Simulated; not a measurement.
## CsH: the effect of functional

Crystal: CsH.

```
CELL_PARAMETERS angstrom
0.00000 3.14491 3.14491
3.14491 0.00000 3.14491
3.14491 3.14491 0.00000
ATOMIC_POSITIONS crystal
Cs 0.00000 0.00000 0.00000
H 0.50000 0.50000 0.50000
```

The cell isn't the ideal one: volume scaled by 0.96.

Alike in all runs:

```yaml
Program: an electronic-structure code
Task: single point
Potentials_or_basis: built-in PAW
k_mesh: 7 × 7 × 7
Occupations: fermi-dirac, width 0.05 eV
Spin: no spin polarisation
```

Q: One run gave: gap on the mesh 2.87 eV; pressure 0.4 GPa. Which functional did it use?
A. PBEsol
B. r2SCAN
C. LDA

A: B.

```tsv
functional	cutoff	gap on the mesh (eV)	pressure (GPa)
LDA	420 eV (not typed: the program's choice for these potentials)	2.19	-0.9
PBEsol	420 eV (not typed: the program's choice for these potentials)	2.36	-0.2
r2SCAN	500 eV (not typed: the program's choice for these potentials)	2.87	0.4
```

Caveats: odd divisions of the mesh miss points on the zone boundary, where band edges often lie, so the gap on the mesh can be too wide; spin-orbit coupling is left out, which moves the levels of the heavy elements; the PAW data sets come from PBE, with cores solved anew for the run's functional, which leaves a small shift of forces and pressure.

A k mesh can miss the band edges.

Wall-clock times with 2 atoms in the input: LDA single point, 0.56 s; PBEsol single point, 0.62 s; r2SCAN single point, 1.7 s. They ran on 2 threads of Arm Neoverse V2. Launch command: `dft run input.yaml --threads 2 --pin off --max-ram 5632MiB --backend cpu --events-out ev --progress --plain --runs-dir out`. Each time covers all that its run computed. The hosts were shared, and the program was a development build.
